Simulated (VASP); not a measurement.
Input of a VASP 6.6.1 run:

INCAR

```
SYSTEM = CsPbF3
ALGO     = Normal         ! electronic algorithm
EDIFF    = 1E-6           ! SCF threshold, eV
ENCUT    = 520            ! plane-wave cutoff, eV
GGA      = PS             ! functional
ISIF     = 2              ! what is computed and relaxed
ISMEAR   = 0              ! smearing method
LASPH    = .True.         ! aspherical terms in the spheres
LCHARG   = .True.         ! write CHGCAR
LELF     = .True.         ! ELF
LREAL    = .False.        ! projectors in reciprocal space
LVHAR    = .True.       
LWAVE    = .False.        ! write WAVECAR
NBANDS   = 30             ! bands
NELM     = 100            ! most SCF steps
PREC     = Accurate       ! precision mode
SIGMA    = 0.05           ! smearing width, eV
```

Contents of KPOINTS:

```
k-points
0
Gamma
  6 6 6
  0 0 0
```

The input POSCAR:

```
CsPbF3
1.0
    4.7775719326     -0.1141399438     -0.1141399438
   -0.1141399438      4.7775719326     -0.1141399438
   -0.1141399438     -0.1141399438      4.7775719326
Cs Pb F
1 1 3
Direct
    0.5000000000      0.5000000000      0.5000000000
    0.0000000000      0.0000000000      0.0000000000
    0.5000000000      0.0000000000      0.0000000000
    0.0000000000      0.5000000000      0.0000000000
    0.0000000000      0.0000000000      0.5000000000
```

Potentials or basis: VASP PAW PBE potentials, release 64 (Cs_sv, Pb_d, F).

The run is started by

```sh
$ cat potpaw_PBE.64/Cs_sv/POTCAR potpaw_PBE.64/Pb_d/POTCAR potpaw_PBE.64/F/POTCAR > POTCAR
$ mpirun -np 1 vasp_std > vasp.out
```

Question: Estimate the band gap on the k mesh.

Answer: 2.21 eV, direct.

Question: Predict the pressure.

Answer: 1.0 GPa.

Stress tensor (GPa, compression positive):
```
0.96 0.51 0.51
0.51 0.96 0.51
0.51 0.51 0.96
```

Caveat: the PAW data sets were made with another functional, which shifts forces and pressure a little; spin-orbit coupling is left out, which as a rule narrows the gap of such compounds by several tenths of an eV. Expect the measured gap to be larger: semilocal functionals such as PBEsol lack the derivative discontinuity.

Time and hardware: the PBEsol single point behind this (5 atoms in its input) needed 78 s on one MPI rank of Intel Xeon Platinum 8488C (Sapphire Rapids). The host was shared with other jobs.
